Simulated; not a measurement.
Perturbing Ta3N5

Base: a refined structure from the COD, its atoms then relaxed with PBE in this cell.

```
Ta N
1.0
     1.94310   -5.10590    0.00000
     1.94310    5.10590    0.00000
     0.00000    0.00000   10.26240
Ta N
6 10
Direct
  0.80167 0.19833 0.75000
  0.19833 0.80167 0.25000
  0.86626 0.13374 0.05967
  0.13374 0.86626 0.55967
  0.13374 0.86626 0.94033
  0.86626 0.13374 0.44033
  0.23633 0.76367 0.75000
  0.76367 0.23633 0.25000
  0.95302 0.04698 0.62004
  0.04698 0.95302 0.12004
  0.04698 0.95302 0.37996
  0.95302 0.04698 0.87996
  0.69051 0.30949 0.57337
  0.30949 0.69051 0.07337
  0.30949 0.69051 0.42663
  0.69051 0.30949 0.92663
```

Atoms are numbered from 1 in the order listed; like atoms form one site, named after its first atom.

Level of theory: DFT, PBE, plane waves and PAW, scalar-relativistic, 420 eV cutoff, Γ-centred 8×8×3 k-points, Fermi–Dirac smearing 0.02 eV.

Problem. Variant: z stretched by 3 %, ions relaxed. What happens to the gradients (10²¹ V/m²)?

Solution. 

```csv
site,atoms,V_zz base,η base,V_zz variant,η variant
Ta1,"1, 2",-9.51,0.00,-8.15,0.97
Ta3,"3, 4, 5, 6",10.44,0.60,15.34,0.54
N7,"7, 8",0.81,0.13,1.10,0.05
N9,"9, 10, 11, 12",-2.41,0.79,-2.56,0.53
N13,"13, 14, 15, 16",0.69,0.04,0.67,0.09
```

The largest change of V_zz is on Ta3, from 10.44 to 15.34. In per cent, |V_zz| changes by -14 to +47 on Ta, -2 to +36 on N (all sites that start above 0.5). Where |V_zz| stays above 0.1, η moves most on Ta1, from 0.00 to 0.97.

Without spin–orbit coupling the gradients at and beside Ta can be off by some per cent, at some sites by more. With these PAW files V_zz is typically within 2 to 3 % of all-electron values, but misses above 10 % occur on Ta.
For the base: At this cell the PBE pressure is 5 GPa, so with PBE the cell would grow if it were relaxed.

Timing: of two timed runs behind this (inputs of 16 atoms), the shorter needed 38 s of wall time and the longer 57 s, on 4 threads of Arm Neoverse V2. Launch command: `dft run input.yaml --threads 4 --pin off --max-ram 8192MiB --backend cpu --events-out ev --progress --plain --runs-dir out`. The hosts were shared with other jobs. The program was a development build.
